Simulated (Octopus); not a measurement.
# SnS (Fm-3m) in Octopus: reference runs, part 2 of 2

Octopus 16.4. Earlier steps stand in the parts before.

## (3) Equation of state, PBEsol, 23.90 Å³/atom (volume scaled by 0.98)

inp reads:

```
CalculationMode = gs
UnitsOutput = eV_Angstrom
PeriodicDimensions = 3
ExperimentalFeatures = yes
PseudopotentialSet = pseudodojo_pbesol
%LatticeParameters
 1*angstrom | 1*angstrom | 1*angstrom
%
%LatticeVectors
 0 | 2.8805363263 | 2.8805363263
 2.8805363263 | 0 | 2.8805363263
 2.8805363263 | 2.8805363263 | 0
%
%ReducedCoordinates
 "Sn" | 0.5 | 0.5 | 0.5
 "S" | 0 | 0 | 0
%
%Spacing
 0.14047219*angstrom | 0.14047219*angstrom | 0.14047219*angstrom
%
DerivativesOrder = 8
%KPointsGrid
 8 | 8 | 8
%
KPointsUseSymmetries = yes
XCFunctional = gga_x_pbe_sol + gga_c_pbe_sol
SmearingFunction = fermi_dirac
Smearing = 0.05*eV
ExtraStates = 6
Eigensolver = chebyshev_filter
ConvRelDens = 3e-7
MaximumIter = 120
```

Potentials or basis: pseudodojo_pbesol (PseudoDojo 0.4, PBEsol).

The run is started by

```bash
> OMP_NUM_THREADS=1 octopus > out.log
```

It took 2.8 min on 1 thread of Intel Xeon Platinum 8488C (Sapphire Rapids), shared host; peak memory 0.7 GiB.

The run converged. Its results:

```yaml
Free_energy: -2440.3215 eV
Band_gap_on_the_k_mesh: 0.68 eV, indirect (least direct gap 0.81 eV)
```

Caveat: spin-orbit coupling is left out, which moves the levels of the heavy elements.

## (4) Equation of state, PBEsol, 24.88 Å³/atom (volume scaled by 1.02)

inp, as its differences from that of step 3:

```diff
@@ -9,5 +9,5 @@
 %LatticeVectors
- 0 | 2.8805363263 | 2.8805363263
- 2.8805363263 | 0 | 2.8805363263
- 2.8805363263 | 2.8805363263 | 0
+ 0 | 2.9192058577 | 2.9192058577
+ 2.9192058577 | 0 | 2.9192058577
+ 2.9192058577 | 2.9192058577 | 0
 %
@@ -18,3 +18,3 @@
 %Spacing
- 0.14047219*angstrom | 0.14047219*angstrom | 0.14047219*angstrom
+ 0.14235795*angstrom | 0.14235795*angstrom | 0.14235795*angstrom
 %
```

The run is started by

```bash
> OMP_NUM_THREADS=1 octopus > out.log
```

It took 2.9 min on 1 thread of Intel Xeon Platinum 8488C (Sapphire Rapids), shared host; peak memory 0.7 GiB.

The run converged. Its results:

- Free energy: -2440.3109 eV
- Band gap on the k mesh: 0.62 eV, direct

Caveat: spin-orbit coupling is left out, which moves the levels of the heavy elements.

## (5) Equation of state, PBEsol, 23.41 Å³/atom (volume scaled by 0.96)

inp, as its differences from that of step 4:

```diff
@@ -9,5 +9,5 @@
 %LatticeVectors
- 0 | 2.9192058577 | 2.9192058577
- 2.9192058577 | 0 | 2.9192058577
- 2.9192058577 | 2.9192058577 | 0
+ 0 | 2.8608060062 | 2.8608060062
+ 2.8608060062 | 0 | 2.8608060062
+ 2.8608060062 | 2.8608060062 | 0
 %
@@ -18,3 +18,3 @@
 %Spacing
- 0.14235795*angstrom | 0.14235795*angstrom | 0.14235795*angstrom
+ 0.13951002*angstrom | 0.13951002*angstrom | 0.13951002*angstrom
 %
@@ -32 +32,6 @@
 MaximumIter = 120
+%Output
+ density | cube
+ elf | cube
+ potential | cube
+%
```

The run is started by

```bash
> OMP_NUM_THREADS=1 octopus > out.log
```

Wall time 2.8 min (1 thread of Intel Xeon Platinum 8488C (Sapphire Rapids), shared host); peak memory 0.7 GiB.

It converged, with:

| Quantity | Value |
| --- | --- |
| Free energy | -2440.3180 eV |
| Band gap on the k mesh | 0.71 eV, indirect (least direct gap 0.84 eV) |

Caveat: spin-orbit coupling is left out, which moves the levels of the heavy elements.

## (6) Equation of state, PBEsol, 25.36 Å³/atom (volume scaled by 1.04)

inp, as its differences from that of step 5:

```diff
@@ -9,5 +9,5 @@
 %LatticeVectors
- 0 | 2.8608060062 | 2.8608060062
- 2.8608060062 | 0 | 2.8608060062
- 2.8608060062 | 2.8608060062 | 0
+ 0 | 2.9381622711 | 2.9381622711
+ 2.9381622711 | 0 | 2.9381622711
+ 2.9381622711 | 2.9381622711 | 0
 %
@@ -18,3 +18,3 @@
 %Spacing
- 0.13951002*angstrom | 0.13951002*angstrom | 0.13951002*angstrom
+ 0.14328238*angstrom | 0.14328238*angstrom | 0.14328238*angstrom
 %
@@ -32,6 +32 @@
 MaximumIter = 120
-%Output
- density | cube
- elf | cube
- potential | cube
-%
```

Potentials or basis: pseudodojo_pbesol (PseudoDojo 0.4, PBEsol).

The run is started by

```bash
> OMP_NUM_THREADS=1 octopus > out.log
```

Run time: 3.1 min. Hardware: 1 thread of Intel Xeon Platinum 8488C (Sapphire Rapids), shared host; peak memory 0.7 GiB.

The run converged. Its results:

```yaml
Free_energy: -2440.2993 eV
Band_gap_on_the_k_mesh: 0.53 eV, direct
```

Caveat: spin-orbit coupling is left out, which moves the levels of the heavy elements.

## (7) Equation of state, PBEsol, 22.93 Å³/atom (volume scaled by 0.94)

inp, as its differences from that of step 6:

```diff
@@ -9,5 +9,5 @@
 %LatticeVectors
- 0 | 2.9381622711 | 2.9381622711
- 2.9381622711 | 0 | 2.9381622711
- 2.9381622711 | 2.9381622711 | 0
+ 0 | 2.8407997153 | 2.8407997153
+ 2.8407997153 | 0 | 2.8407997153
+ 2.8407997153 | 2.8407997153 | 0
 %
@@ -18,3 +18,3 @@
 %Spacing
- 0.14328238*angstrom | 0.14328238*angstrom | 0.14328238*angstrom
+ 0.13853440*angstrom | 0.13853440*angstrom | 0.13853440*angstrom
 %
@@ -32 +32,6 @@
 MaximumIter = 120
+%Output
+ density | cube
+ elf | cube
+ potential | cube
+%
```

The run is started by

```bash
> OMP_NUM_THREADS=1 octopus > out.log
```

It took 3 min on 1 thread of Intel Xeon Platinum 8488C (Sapphire Rapids), shared host; peak memory 0.7 GiB.

It converged, with:

- Free energy: -2440.3070 eV
- Band gap on the k mesh: 0.73 eV, indirect (least direct gap 0.82 eV)

Caveat: spin-orbit coupling is left out, which moves the levels of the heavy elements.

## (8) Equation of state, PBEsol, 25.85 Å³/atom (volume scaled by 1.06)

inp, as its differences from that of step 7:

```diff
@@ -9,5 +9,5 @@
 %LatticeVectors
- 0 | 2.8407997153 | 2.8407997153
- 2.8407997153 | 0 | 2.8407997153
- 2.8407997153 | 2.8407997153 | 0
+ 0 | 2.956877185 | 2.956877185
+ 2.956877185 | 0 | 2.956877185
+ 2.956877185 | 2.956877185 | 0
 %
@@ -18,3 +18,3 @@
 %Spacing
- 0.13853440*angstrom | 0.13853440*angstrom | 0.13853440*angstrom
+ 0.14419503*angstrom | 0.14419503*angstrom | 0.14419503*angstrom
 %
@@ -32,6 +32 @@
 MaximumIter = 120
-%Output
- density | cube
- elf | cube
- potential | cube
-%
```

The run is started by

```bash
> OMP_NUM_THREADS=1 octopus > out.log
```

Wall time 3.6 min (1 thread of Intel Xeon Platinum 8488C (Sapphire Rapids), shared host); peak memory 0.69 GiB.

The run converged. Its results:

```yaml
Free_energy: -2440.2827 eV
Band_gap_on_the_k_mesh: 0.44 eV, direct
```

Caveat: spin-orbit coupling is left out, which moves the levels of the heavy elements.

## (9) Equation of state, PBEsol

Potentials or basis: pseudodojo_pbesol (PseudoDojo 0.4, PBEsol).

No new run: the results of the series are fitted here.

Results:

```yaml
Equilibrium_volume: 23.93 Å³/atom
Bulk_modulus: 49 GPa
Pressure_derivative_of_the_bulk_modulus: "6.7 (rough: it moves with the points fitted)"
```

Energy against volume, from the lowest point:
```csv
volume (Å³/atom),energy (meV/atom)
22.926,7.22
23.413,1.71
23.901,0.00
24.389,1.21
24.877,5.30
25.365,11.08
25.852,19.37
```

Caveat: the number of grid points is fixed, so the spacing changes with the cell, which shifts volumes and moduli.

## (10) Single point, PBEsol

inp, as its differences from that of step 8:

```diff
@@ -9,5 +9,5 @@
 %LatticeVectors
- 0 | 2.956877185 | 2.956877185
- 2.956877185 | 0 | 2.956877185
- 2.956877185 | 2.956877185 | 0
+ 0 | 2.9 | 2.9
+ 2.9 | 0 | 2.9
+ 2.9 | 2.9 | 0
 %
@@ -18,3 +18,3 @@
 %Spacing
- 0.14419503*angstrom | 0.14419503*angstrom | 0.14419503*angstrom
+ 0.14142136*angstrom | 0.14142136*angstrom | 0.14142136*angstrom
 %
```

Potentials or basis: pseudodojo_pbesol (PseudoDojo 0.4, PBEsol).

The run is started by

```bash
> OMP_NUM_THREADS=1 octopus > out.log
```

out.log:

```text
Running octopus

[... 13 lines left out ...]

Input: [AllElectronType = no]
Input: [PseudopotentialSet = pseudodojo_pbesol]
Reading Coordinates from ReducedCoordinates block

****************************** Species *******************************
  Species 'Sn'
    type             : pseudopotential
    file             : 'Sn.upf'
    file format      : UPF2
    valence charge   : 14.0
    atomic number    :  50
    form on file     : kleinman-bylander
    lmax             : 2
    llocal           : -1
[... 525 lines left out ...]
     16      19       15.654938    0.000000   ( 1.2E-02)
     16      28       15.685711    0.000000   ( 2.6E-02)
     16      27       16.095769    0.000000   ( 3.2E-02)
     16      26       16.175971    0.000000   ( 9.3E-03)
     16      23       16.278958    0.000000   ( 3.2E-02)
     16      24       16.508416    0.000000   ( 3.0E-03)
     16      29       16.999206    0.000000   ( 9.7E-03)

Density of states:

%---------------------------------------------------------------------
%---------------------------------------------------------------------
%---------------------------------------------------------------------
%---------------------------------------------------------------------
%---------------------------------------------------------------------
%---------------------------------------------------------------------
%---------------------------------------------------------------------
%---------------------------------------------------------------------
%---------------------------------------------------------------------
%-----------------%---------%%-----%%%%%--%----%%-%%%%%--%-%--%%%%%---
                                            ^

Fermi energy =     4.860536 eV

**********************************************************************

Info: SCF converged in   13 iterations

** Warning:
**   Some of the states are not fully converged!

Info: Number of matrix-vector products:       9425
Info: Finished writing information to 'restart/gs'.

Octopus emitted 17 warnings.
```

static/info:

```text
**

********************** Brillouin zone sampling ***********************
Dimensions of the k-point grid      =  8  8  8
Total number of k-points            = 512
[... 572 lines left out ...]
      rel_energy =  1.61233422E-08 ( 0.00000000E+00)
      abs_dens =  1.28107623E-06 ( 0.00000000E+00)
      rel_dens =  6.40538116E-08 ( 3.00000000E-07)
      abs_evsum =  1.36748977E-05 ( 0.00000000E+00) [eV]
      rel_evsum =  7.58598313E-08 ( 0.00000000E+00)

Forces on the ions [eV/A]
 Ion                        x              y              z
   1        Sn   0.00000000E+00   0.00000000E+00   0.00000000E+00
   2         S   0.00000000E+00   0.00000000E+00   0.00000000E+00
 ----------------------------------------------------------
 Max abs force   0.00000000E+00   0.00000000E+00   0.00000000E+00
   Total force   0.00000000E+00   0.00000000E+00   0.00000000E+00
```

Wall time 3.4 min (1 thread of Arm Neoverse V2, shared host); peak memory 0.69 GiB.

Results:

```yaml
Free_energy: -2440.3190 eV
Band_gap_on_the_k_mesh: 0.66 eV, indirect (least direct gap 0.71 eV)
```

Caveat: spin-orbit coupling is left out, which moves the levels of the heavy elements. A k mesh can miss the band edges.
